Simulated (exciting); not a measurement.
# NiH (Fm-3m) in exciting: a series of runs

The runs below take NiH through band structure, with RPBE+TS, PW91+D2.

All numbers are computed with exciting sodium; they aren't measurements. Logs are shortened: lines on timing, memory, paths and dates and some standing lists are left out, and cuts for length are marked.

## Step 1: Starting point

Symmetry: Fm-3m, No. 225, cubic system. Conventional cell: a = 3.677 Å, b = 3.677 Å, c = 3.677 Å, α = 90.00°, β = 90.00°, γ = 90.00°. Ni (site symmetry m-3m) has 6 H at 1.84 Å as nearest neighbours. H (site symmetry m-3m) has 6 Ni at 1.84 Å as nearest neighbours.

The cell comes from a database or a generator and needn't be the stable form of this composition.

## Step 2: Band structure, RPBE+TS, collinear spin, ferromagnetic start (volume scaled by 1.08)

Input file input.xml:

```xml
<input>
  <title>NiH</title>
  <structure speciespath="./" tshift="false">
    <crystal scale="1">
      <basevect>0.000000000000 3.564874154692 3.564874154692</basevect>
      <basevect>3.564874154692 0.000000000000 3.564874154692</basevect>
      <basevect>3.564874154692 3.564874154692 0.000000000000</basevect>
    </crystal>
    <species speciesfile="Ni.xml" rmt="2">
      <atom coord="0.000000000000 0.000000000000 0.000000000000" bfcmt="0 0 -8"/>
    </species>
    <species speciesfile="H.xml" rmt="1.1">
      <atom coord="0.500000000000 0.500000000000 0.500000000000" bfcmt="0 0 0"/>
    </species>
  </structure>
  <groundstate do="fromscratch" ngridk="12 12 12" rgkmax="4" gmaxvr="14" lmaxapw="10" lmaxmat="10" lmaxvr="8" stype="Gaussian" swidth="0.00099958" nempty="24" ValenceRelativity="zora" epsengy="1e-05" epspot="1e-05" maxscl="90" outputlevel="normal">
    <libxc exchange="XC_GGA_X_RPBE" correlation="XC_GGA_C_PBE"/>
    <spin reducebf="0.5"/>
  </groundstate>
  <properties>
    <bandstructure>
      <plot1d>
        <path steps="60">
          <point coord="0 0 0" label="G"/>
          <point coord="0.5 0 0.5" label="X"/>
          <point coord="0.5 0.25 0.75" label="W"/>
          <point coord="0.375 0.375 0.75" label="K"/>
          <point coord="0 0 0" label="G"/>
          <point coord="0.5 0.5 0.5" label="L"/>
          <point coord="0.625 0.25 0.625" label="U"/>
          <point coord="0.5 0.25 0.75" label="W"/>
          <point coord="0.5 0.5 0.5" label="L"/>
          <point coord="0.375 0.375 0.75" label="K" breakafter="true"/>
          <point coord="0.625 0.25 0.625" label="U"/>
          <point coord="0.5 0 0.5" label="X"/>
        </path>
      </plot1d>
    </bandstructure>
    <TSvdW/>
  </properties>
</input>
```

Potentials or basis: all-electron LAPW+lo, shipped species files, valence relativity zora.

Run with:

```console
$ OMP_NUM_THREADS=1 exciting_smp
```

INFO.OUT:

```text
================================================================================
EXCITING SODIUM started
[... 10 lines left out ...]

 Lattice vectors (cartesian) :
      0.0000000000      3.5648741547      3.5648741547
      3.5648741547      0.0000000000      3.5648741547
      3.5648741547      3.5648741547      0.0000000000

 Reciprocal lattice vectors (cartesian) :
     -0.8812632697      0.8812632697      0.8812632697
      0.8812632697     -0.8812632697      0.8812632697
      0.8812632697      0.8812632697     -0.8812632697

 Unit cell volume                           :      90.6071782107
 Brillouin zone volume                      :       2.7376441728

 Species :    1 (Ni)
     parameters loaded from                 :    Ni.xml
     name                                   :    nickel
     nuclear charge                         :     -28.00000000
     electronic charge                      :      28.00000000
     atomic mass                            :  106991.52300000
     muffin-tin radius                      :       2.00000000
     # of radial points in muffin-tin       :     350

     atomic positions (lattice) :
       1 :   0.00000000  0.00000000  0.00000000

     magnetic fields (cartesian) :
       1 :   0.00000000  0.00000000 -8.00000000

 Species :    2 (H)
     parameters loaded from                 :    H.xml
     name                                   :    hydrogen
     nuclear charge                         :      -1.00000000
     electronic charge                      :       1.00000000
     atomic mass                            :    1837.36222000
     muffin-tin radius                      :       1.10000000
     # of radial points in muffin-tin       :     200

     atomic positions (lattice) :
       1 :   0.50000000  0.50000000  0.50000000

     magnetic fields (cartesian) :
       1 :   0.00000000  0.00000000  0.00000000

 Total number of atoms per unit cell        :       2

 Spin treatment                             :    spin-polarised
 Global magnetic field (cartesian) :        0.00000000   0.00000000   0.00000000
 collinear magnetisation in z-direction

 Number of Bravais lattice symmetries       :      48
 Number of crystal symmetries               :      48

 k-point grid                               :      12   12   12
 Total number of k-points                   :      72
 k-point set is reduced with crystal symmetries

 R^MT_min * |G+k|_max (rgkmax)              :       4.00000000
 Species with R^MT_min                      :       2 (H)
 Maximum |G+k| for APW functions            :       3.63636364
 Maximum |G| for potential and density      :      14.00000000

 G-vector grid sizes                        :      24    24    24
 Total number of G-vectors                  :    4279

 Maximum angular momentum used for
     APW functions                          :      10
     computing H and O matrix elements      :      10
     potential and density                  :       8
     inner part of muffin-tin               :       2

 Total nuclear charge                       :     -29.00000000
 Total electronic charge                    :      29.00000000
 Total core charge                          :      12.00000000
 Total valence charge                       :      17.00000000

 Number of empty states                     :      24
 Total number of valence states             :      66

 Maximum Hamiltonian size                   :      93
 Maximum number of plane-waves              :      80
 Total number of local-orbitals             :      13

 Exchange-correlation type                  :     100
     libxc; exchange: Hammer, Hansen, and Norskov; correlation: Perdew, Burke & Ernzerhof (see libxc for references)

 Smearing scheme                            :    Gaussian
 Smearing width                             :       0.00099958

 Using multisecant Broyden potential mixing
[... 16 lines left out ...]
+ SCF iteration number :    1                                                  +
++++++++++++++++++++++++++++++++++++++++++++++++++++++++++++++++++++++++++++++++
 Total energy                               :     -1524.33334131
 _______________________________________________________________
 Fermi energy                               :         0.31416701
 Kinetic energy                             :      1545.05129807
 Coulomb energy                             :     -3005.03172170
 Exchange energy                            :       -62.97272646
 Correlation energy                         :        -1.38019122
 No external B-field energy in total energy

 DOS at Fermi energy (states/Ha/cell)       :        60.62759797

 Electron charges :
     core                                   :        12.00000000
     core leakage                           :         0.00223214
     valence                                :        17.00000000
     interstitial                           :         2.04765676
     charge in muffin-tin spheres :
                  atom     1    Ni          :        26.43400144
                  atom     2     H          :         0.51834180
     total charge in muffin-tins            :        26.95234324
     total charge                           :        29.00000000

 Moments :
     interstitial                           :        -0.03257071
     moment in muffin-tin spheres :
                  atom     1    Ni          :         0.58343098
                  atom     2     H          :        -0.00572145
     total moment in muffin-tins            :         0.57770953
     total moment                           :         0.54513882
[... 311 lines left out ...]
 Electron charges :
     core                                   :        12.00000000
     core leakage                           :         0.00209003
     valence                                :        17.00000000
     interstitial                           :         1.80846615
     charge in muffin-tin spheres :
                  atom     1    Ni          :        26.74547466
                  atom     2     H          :         0.44605918
     total charge in muffin-tins            :        27.19153385
     total charge                           :        29.00000000

 Moments :
     interstitial                           :         0.00180002
     moment in muffin-tin spheres :
                  atom     1    Ni          :        -0.03779635
                  atom     2     H          :         0.00077970
     total moment in muffin-tins            :        -0.03701665
     total moment                           :        -0.03521663

 RMS change in effective potential (target) :   8.38681      ( 0.100000E-04)
 Absolute change in total energy   (target) :   25.6535      ( 0.100000E-04)
 Charge distance                   (target) :  0.579675E-01  ( 0.100000E-04)

++++++++++++++++++++++++++++++++++++++++++++++++++++++++++++++++++++++++++++++++
[... 65 further cycles ...]
+ SCF iteration number :   76                                                  +
++++++++++++++++++++++++++++++++++++++++++++++++++++++++++++++++++++++++++++++++
 Total energy                               :     -1521.59698877
 _______________________________________________________________
 Fermi energy                               :         0.29574285
 Kinetic energy                             :      1545.76813003
 Coulomb energy                             :     -3003.19382786
 Exchange energy                            :       -62.79047922
 Correlation energy                         :        -1.38081173
 No external B-field energy in total energy

 DOS at Fermi energy (states/Ha/cell)       :        50.03440601

 Electron charges :
     core                                   :        12.00000000
     core leakage                           :         0.00227202
     valence                                :        17.00000000
     interstitial                           :         2.13635811
     charge in muffin-tin spheres :
                  atom     1    Ni          :        26.35499458
                  atom     2     H          :         0.50864730
     total charge in muffin-tins            :        26.86364189
     total charge                           :        29.00000000

 Moments :
     interstitial                           :         0.00000069
     moment in muffin-tin spheres :
                  atom     1    Ni          :        -0.00002961
                  atom     2     H          :        -0.00000027
     total moment in muffin-tins            :        -0.00002988
     total moment                           :        -0.00002919
[... 315 lines left out ...]
 Electron charges :
     core                                   :        12.00000000
     core leakage                           :         0.00227202
     valence                                :        17.00000000
     interstitial                           :         2.13634924
     charge in muffin-tin spheres :
                  atom     1    Ni          :        26.35500500
                  atom     2     H          :         0.50864575
     total charge in muffin-tins            :        26.86365076
     total charge                           :        29.00000000

 Moments :
     interstitial                           :        -0.00000003
     moment in muffin-tin spheres :
                  atom     1    Ni          :         0.00000316
                  atom     2     H          :         0.00000003
     total moment in muffin-tins            :         0.00000319
     total moment                           :         0.00000316

 RMS change in effective potential (target) :  0.533235E-05  ( 0.100000E-04)
 Absolute change in total energy   (target) :  0.200063E-05  ( 0.100000E-04)
 Charge distance                   (target) :  0.632937E-08  ( 0.100000E-04)

++++++++++++++++++++++++++++++++++++++++++++++++++++++++++++++++++++++++++++++++
| Convergency criteria checked for the last 2 iterations                       +
| Convergence targets achieved. Performing final SCF iteration                 +
++++++++++++++++++++++++++++++++++++++++++++++++++++++++++++++++++++++++++++++++
 Total energy                               :     -1521.59740644
 _______________________________________________________________
 Fermi energy                               :         0.29574098
 Kinetic energy                             :      1545.76797323
 Coulomb energy                             :     -3003.19406839
 Exchange energy                            :       -62.79049950
 Correlation energy                         :        -1.38081178
 No external B-field energy in total energy

 DOS at Fermi energy (states/Ha/cell)       :        50.03396534

 Electron charges :
     core                                   :        12.00000000
     core leakage                           :         0.00227202
     valence                                :        17.00000000
     interstitial                           :         2.13634923
     charge in muffin-tin spheres :
                  atom     1    Ni          :        26.35500502
                  atom     2     H          :         0.50864575
     total charge in muffin-tins            :        26.86365077
     total charge                           :        29.00000000

 Moments :
     interstitial                           :        -0.00000002
     moment in muffin-tin spheres :
                  atom     1    Ni          :         0.00000295
                  atom     2     H          :         0.00000003
     total moment in muffin-tins            :         0.00000298
     total moment                           :         0.00000295

++++++++++++++++++++++++++++++++++++++++++++++++++++++++++++++++++++++++++++++++
[... 12 lines left out ...]
| EXCITING SODIUM stopped                                                      =
================================================================================
```

Run time: 5.3 min. Hardware: 1 thread of Intel Xeon 6975P-C (Granite Rapids), shared host; peak memory 0.15 GiB.

What came out:

* Band gap on the k mesh: none (metal or under the smearing width)
* Net moment: 0.00 μB per cell
* All electrons inside the program's atomic spheres: Ni 26.36; H 0.51 (radii Ni 2.0, H 1.1 bohr)
* Dispersion energy per atom: -0.432 eV

Levels at the corners of the path, in eV from the Fermi level:
Spin up:
```csv
point,band 6,band 7,band 8,band 9,band 10,band 11
Γ,-1.92,-1.92,-1.15,-1.15,13.89,20.33
X,-0.58,-0.31,-0.31,0.37,3.36,10.45
W,-2.68,-1.33,-0.29,2.87,5.09,5.09
K,-2.00,-1.10,-0.49,2.27,3.49,5.65
Γ,-1.92,-1.92,-1.15,-1.15,13.89,20.33
L,-2.13,-2.13,-0.51,-0.51,3.41,12.18
U,-2.00,-1.10,-0.49,2.27,3.49,5.65
W,-2.68,-1.33,-0.29,2.87,5.09,5.09
L,-2.13,-2.13,-0.51,-0.51,3.41,12.18
K,-2.00,-1.10,-0.49,2.27,3.49,5.65
U,-2.00,-1.10,-0.49,2.27,3.49,5.65
X,-0.58,-0.31,-0.31,0.37,3.36,10.45
```
Spin down:
```tsv
point	band 4	band 5	band 6	band 7	band 8	band 9	band 10	band 11	band 12	band 13
Γ	-11.95	-1.92	-1.92	-1.92	-1.15	-1.15	13.89	20.33	20.33	20.33
X	-7.29	-3.41	-0.58	-0.31	-0.31	0.37	3.36	10.45	10.45	13.14
W	-6.54	-2.68	-2.68	-1.33	-0.29	2.87	5.09	5.09	7.29	21.42
K	-6.66	-3.25	-2.00	-1.10	-0.49	2.27	3.49	5.65	12.57	14.67
Γ	-11.95	-1.92	-1.92	-1.92	-1.15	-1.15	13.89	20.33	20.33	20.33
L	-6.25	-4.61	-2.13	-2.13	-0.51	-0.51	3.41	12.18	19.70	19.70
U	-6.66	-3.25	-2.00	-1.10	-0.49	2.27	3.49	5.65	12.57	14.67
W	-6.54	-2.68	-2.68	-1.33	-0.29	2.87	5.09	5.09	7.29	21.42
L	-6.25	-4.61	-2.13	-2.13	-0.51	-0.51	3.41	12.18	19.70	19.70
K	-6.66	-3.25	-2.00	-1.10	-0.49	2.27	3.49	5.65	12.57	14.67
U	-6.66	-3.25	-2.00	-1.10	-0.49	2.27	3.49	5.65	12.57	14.67
X	-7.29	-3.41	-0.58	-0.31	-0.31	0.37	3.36	10.45	10.45	13.14
```

Caveat: the dispersion energy is computed afterwards and isn't part of the total energy; the starting moments collapsed, and a magnetic state may lie lower.

## Step 3: Band structure, PW91+D2, collinear spin, ferromagnetic start

Input file input.xml:

```xml
<input>
  <title>NiH</title>
  <structure speciespath="./" tshift="false">
    <crystal scale="1">
      <basevect>0.000000000000 3.474585087597 3.474585087597</basevect>
      <basevect>3.474585087597 0.000000000000 3.474585087597</basevect>
      <basevect>3.474585087597 3.474585087597 0.000000000000</basevect>
    </crystal>
    <species speciesfile="Ni.xml" rmt="2">
      <atom coord="0.000000000000 0.000000000000 0.000000000000" bfcmt="0 0 -8"/>
    </species>
    <species speciesfile="H.xml" rmt="1.1">
      <atom coord="0.500000000000 0.500000000000 0.500000000000" bfcmt="0 0 0"/>
    </species>
  </structure>
  <groundstate do="fromscratch" ngridk="12 12 12" rgkmax="4" gmaxvr="14" lmaxapw="10" lmaxmat="10" lmaxvr="8" stype="Methfessel-Paxton 1" swidth="0.00499791" nempty="24" ValenceRelativity="zora" epsengy="1e-05" epspot="1e-05" maxscl="90" outputlevel="normal">
    <libxc exchange="XC_GGA_X_PW91" correlation="XC_GGA_C_PW91"/>
    <spin reducebf="0.5" fixspin="total FSM" momfix="0 0 3"/>
  </groundstate>
  <properties>
    <bandstructure>
      <plot1d>
        <path steps="80">
          <point coord="0 0 0" label="G"/>
          <point coord="0.5 0 0.5" label="X"/>
          <point coord="0.5 0.25 0.75" label="W"/>
          <point coord="0.375 0.375 0.75" label="K"/>
          <point coord="0 0 0" label="G"/>
          <point coord="0.5 0.5 0.5" label="L"/>
          <point coord="0.625 0.25 0.625" label="U"/>
          <point coord="0.5 0.25 0.75" label="W"/>
          <point coord="0.5 0.5 0.5" label="L"/>
          <point coord="0.375 0.375 0.75" label="K" breakafter="true"/>
          <point coord="0.625 0.25 0.625" label="U"/>
          <point coord="0.5 0 0.5" label="X"/>
        </path>
      </plot1d>
    </bandstructure>
    <DFTD2/>
  </properties>
</input>
```

Potentials or basis: all-electron LAPW+lo, shipped species files, valence relativity zora.

Run with:

```console
$ OMP_NUM_THREADS=1 exciting_smp
```

It took 4.3 min on 1 thread of Intel Xeon 6975P-C (Granite Rapids), shared host; peak memory 0.15 GiB.

It converged, with:

```yaml
Net_moment: 3.00 μB per cell
Site_moments: Ni +2.31; H +0.15 μB
All_electrons_inside_the_program's_atomic_spheres: Ni 26.19; H 0.59 (radii Ni 2.0, H 1.1 bohr)
Dispersion_energy_per_atom: -0.281 eV
```

Caveat: energies at fixed moment are off by some hundredths of an eV in this version, so none is listed; the moment is held away from its start; the dispersion energy is computed afterwards and isn't part of the total energy; the total moment is fixed, so each spin has its own Fermi level.
